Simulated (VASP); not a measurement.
Crystal: TiZn3.

```
Zn Ti
1.0
     3.88083    0.00000    0.00000
     0.00000    3.88083    0.00000
     0.00000    0.00000    3.88083
Zn Ti
3 1
Direct
  0.50000 0.00000 0.50000
  0.50000 0.50000 0.00000
  0.00000 0.50000 0.50000
  0.00000 0.00000 0.00000
```

The cell comes from a database or a generator and needn't be the stable form of this composition.

Base run:

| Quantity | Value |
| --- | --- |
| Program | VASP 6.6.1 |
| Functional | PBE |
| Potentials or basis | VASP PAW PBE potentials, release 64 (Zn, Ti_sv) |
| Cutoff | 520 eV |
| k mesh | 5 × 5 × 5 |
| Occupations | fermi-dirac, width 0.05 eV |
| Spin | no spin polarisation |

Its results: band gap on the k mesh none (metal or under the smearing width); pressure 3.5 GPa.

Problem. The run is repeated on the same cell with these changes: hubbard terms from none to Ti d U = 3 eV. What comes out?

Solution. Band gap on the k mesh none (metal or under the smearing width); pressure 5.4 GPa.

Caveats: U without spin polarisation on a metal has little footing (some runs); the U is typed as a test and isn't derived for this compound (some runs).

Wall-clock times with 4 atoms in the input: PBE single point, 17 s; PBE+U single point, 22 s. They ran on one MPI rank of Intel Xeon Platinum 8375C (Ice Lake). Launch command: `mpirun -np 1 vasp_std > vasp.out`. This isn't a like-for-like benchmark. The hosts were shared with other jobs.
